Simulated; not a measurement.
## Calculated with an electronic-structure code: Cs3AlF6, relaxation

The input file (plane waves):

```yaml
crystal:
  lattice:
    - [0.0, 4.723994, 4.723994]
    - [4.723994, 0.0, 4.723994]
    - [4.723994, 4.723994, 0.0]
  atoms:
    - { symbol: Cs, position: [0.25, 0.25, 0.25] }
    - { symbol: Cs, position: [0.75, 0.75, 0.75] }
    - { symbol: Cs, position: [0.0, 0.0, 0.0] }
    - { symbol: Al, position: [0.5, 0.5, 0.5] }
    - { symbol: F, position: [0.3076, 0.6924, 0.3076] }
    - { symbol: F, position: [0.3076, 0.6924, 0.6924] }
    - { symbol: F, position: [0.6924, 0.3076, 0.6924] }
    - { symbol: F, position: [0.6924, 0.3076, 0.3076] }
    - { symbol: F, position: [0.3076, 0.3076, 0.6924] }
    - { symbol: F, position: [0.6924, 0.6924, 0.3076] }
  symmetry: { tolerance: 0.0003 }
kpoints:
  mp_grid: { grid: [5, 5, 5], shift: [0, 0, 0] }
magnetization:
  spin_polarized: false
scf:
  occupations: { method: fermi_dirac }
  lower_state_search: "off"
hamiltonian:
  pseudopotentials: { kind: paw }
  xc: pbe
basis:
  ecutwfc: 420
  fft_grid_basis: typed
relax:
  max_steps: 60
  cell: { p_target: 0.0 }
output:
  forces: true
  stress: true
  eigenvalues: true
  bader: true
  populations: true
  elf: true
  write_potential: true
  volumetric_format: npy
  dos:
    e_range: [-12, 8]
    de: 0.05
    projected: { site_lists: { Al: [Al], Cs: [Cs], F: [F] } }
  write_density: true
checkpoint:
  read: saved_state
```

Launch command:

```bash
dft run input.yaml --threads 2 --pin off --max-ram 2560MiB --backend cpu --events-out ev --progress --plain --runs-dir out
```

Origin of the cell: a database entry, scaled a little.

The smearing width isn't typed, so it takes its default of 0.1 eV.

The saved state is a converged single point of the same cell.

Steps («new basis» is an SCF on plane waves selected anew at the same cell):

```tsv
step	ΔF (meV/atom)	max force component (eV/Å)	P (GPa)	volume (Å³)	SCF iterations	step was
1	0.0	0.595	0.88	210.84	5	accepted
2	-4.8	0.227	1.33	204.18	6	accepted
3	-6.0	0.117	0.50	207.64	5	accepted
4	-6.0	0.007	-0.03	209.45	5	accepted
5	-5.7	0.007	-0.06	209.45	6	new basis
6	-5.8	0.000	0.00	209.17	5	accepted
7	-5.7	0.000	-0.01	209.17	4	new basis
```

Before:

Space group Fm-3m (No. 225); the run's cell has a = 6.681 Å, b = 6.681 Å, c = 6.681 Å, α = 60.00°, β = 60.00°, γ = 60.00°. Shortest distances: Al–F 1.82 Å, F–F 2.57 Å, Cs–F 2.91 Å.

The relaxed structure.

Space group Fm-3m (No. 225); the run's cell has a = 6.663 Å, b = 6.663 Å, c = 6.663 Å, α = 60.00°, β = 60.00°, γ = 60.00°. Shortest distances: Al–F 1.85 Å, F–F 2.61 Å, Cs–F 2.86 Å.

```xyz
10
Lattice="0.0000 4.7115 4.7115 4.7115 0.0000 4.7115 4.7115 4.7115 0.0000" Properties=species:S:1:pos:R:3 pbc="T T T"
Cs    2.3557    2.3557    2.3557
Cs    7.0672    7.0672    7.0672
Cs    0.0000    0.0000    0.0000
Al    4.7115    4.7115    4.7115
F     4.7115    2.8637    4.7115
F     6.5593    4.7115    4.7115
F     4.7115    6.5593    4.7115
F     2.8637    4.7115    4.7115
F     4.7115    4.7115    2.8637
F     4.7115    4.7115    6.5593
```

| Property | Result |
| --- | --- |
| Free energy lowered by | 5.7 meV/atom |
| Volume change | -0.79 % |
| Final pressure | -0.01 GPa |
| Relaxation steps listed | 7 |
| Gap on the mesh | 6.26 eV |

Caveats: the relaxation held the start's symmetry, so the end may be a saddle point.

It ran for 24 s of wall time on 2 CPU thread(s) of a shared host, from a saved density.
